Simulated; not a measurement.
# Rb2PtC2: computed properties

Level of theory: DFT PBE, scalar-relativistic, plane waves, PAW.

Plane waves to 420 eV, a k mesh through Γ of 6×6×6 on the computed 5-atom cell and Gaussian smearing (0.02 eV); no spin polarisation.

The structure is relaxed at this level of theory with its symmetry kept. Whether it is the stable form of this composition wasn't checked.

```cif
data_structure
_symmetry_space_group_name_H-M 'P-3m1'
_symmetry_Int_Tables_number 164
_cell_length_a 5.4723
_cell_length_b 5.4723
_cell_length_c 5.2366
_cell_angle_alpha 90.000
_cell_angle_beta 90.000
_cell_angle_gamma 120.000
_cell_volume 135.81
loop_
_atom_site_label
_atom_site_type_symbol
_atom_site_symmetry_multiplicity
_atom_site_Wyckoff_symbol
_atom_site_fract_x
_atom_site_fract_y
_atom_site_fract_z
_atom_site_occupancy
Rb1 Rb 2 d 0.33333 0.66667 0.27489 1
Pt1 Pt 1 a 0.00000 0.00000 0.00000 1
C1 C 2 c 0.00000 0.00000 0.37826 1
```

Formation energy from the elements' standard states (uncorrected)?

-0.072 eV/atom.

Kohn–Sham band gap?

1.08 eV.

Löwdin character of the top 1 eV of the valence band?

Pt 5d 55 %, C 2p 40 %.

Spin-orbit coupling is left out, which matters for the bands of heavy elements.

Cost: 1 run of about 1.2 core-minutes, on Arm Neoverse V2 (shared hosts).